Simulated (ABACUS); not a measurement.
## SnSe in ABACUS: the effect of target pressure

Crystal: SnSe.

```
Sn Se
1.0
     0.00000    3.01000    3.01000
     3.01000    0.00000    3.01000
     3.01000    3.01000    0.00000
Sn Se
1 1
Cartesian
  0.0000 0.0000 0.0000
  3.0100 3.0100 3.0100
```

Measurements of this composition are mostly on another form, of space group No. 62.

Alike in all runs:

- Program: ABACUS 3.10.1
- Task: relaxation of cell and atoms
- Functional: PBE
- Potentials or basis: PseudoDojo NC SR 0.4.1 PBE standard
- Cutoff: 1184 eV
- Density cutoff: 4735 eV
- Basis: plane waves
- k mesh: 6 × 6 × 6
- Occupations: fermi-dirac, width 0.05 eV
- Spin: no spin polarisation

Each run relaxes the cell or the atoms first.

```tsv
target pressure	relaxed volume (Å³/atom)	gap on the mesh (eV)
0 GPa	27.61	0.52
5 GPa	25.38	0.91
10 GPa	23.83	1.23
20 GPa	21.74	0.88
30 GPa	?	?
```

Problem. What does the run with target pressure 30 GPa give?

Solution. Relaxed volume 20.31 Å³/atom; gap on the mesh 0.53 eV.

Worked out: In Murnaghan's law V^(-B') rises as a straight line in P. The other rows fit best with B' = 4.0, V0 = 27.61 Å³/atom and B0 = 50 GPa, which gives 20.33 Å³/atom at 30 GPa, against the run's 20.31. A parabola through the other rows of the gap on the mesh, of slope -0.178 eV per GPa there, extrapolates to -0.40 eV, against the run's 0.53.

Caveats: spin-orbit coupling is left out, which moves the levels of the heavy elements; the volume moved by over 15 % (some runs).

A k mesh can miss the band edges.

Timing: 5 timed runs behind this (PBE cell relaxation; inputs of 2 atoms) needed 12 s to 2.4 min of wall time each (median 69 s), on 4 MPI ranks of Intel Xeon 6975P-C (Granite Rapids). The hosts were shared, so the times are rough.
